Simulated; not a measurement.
Runs of the program on MnNi3. The structure is cubic, space group Pm-3m (No. 221). The conventional cell has a = 3.593 Å, b = 3.593 Å, c = 3.593 Å, α = 90.00°, β = 90.00°, γ = 90.00°. Around Ni (site symmetry 4/mmm) lie 8 Ni at 2.54 Å and 4 Mn at 2.54 Å. Mn (site symmetry m-3m) has 12 Ni at 2.54 Å as nearest neighbours.

```tsv
spin	k mesh	gap on the mesh (eV)	pressure (GPa)	moment (μB)
collinear, ferromagnetic start	7 × 7 × 7	none	-13.0	4.81
collinear, ferrimagnetic start	7 × 7 × 7	none	-13.0	4.81
collinear, random start	7 × 7 × 7	none	-13.0	4.81
collinear, antiferromagnetic start	7 × 7 × 7	none	-13.0	4.81
off	7 × 7 × 7	none	(a)	-
non-collinear, random start	5 × 5 × 5	none	-12.4	5.01
```

Alike in all rows: task single point; level PBEsol; potentials or basis built-in PAW; cell as given; cutoff (eV) 420; smearing fermi-dirac 0.05 eV.

Problem. Fill in the values left out.

Solution. (a) -22.2.

Caveats: the PAW data sets come from PBE, with cores solved anew for the run's functional, which leaves a small shift of forces and pressure; the starting moments weren't kept (some runs).

A gap of «none» marks a metal or a gap under the smearing width.

Cost: 6 timed runs behind this (PBEsol single point; inputs of 4 atoms) needed 1.4 to 38 s of wall time each (median 14 s), on 2 threads of Arm Neoverse V2. Launch command: `dft run input.yaml --threads 2 --pin off --max-ram 5632MiB --backend cpu --events-out ev --progress --plain --runs-dir out`. The hosts were shared, so the times are rough. The program was a development build.
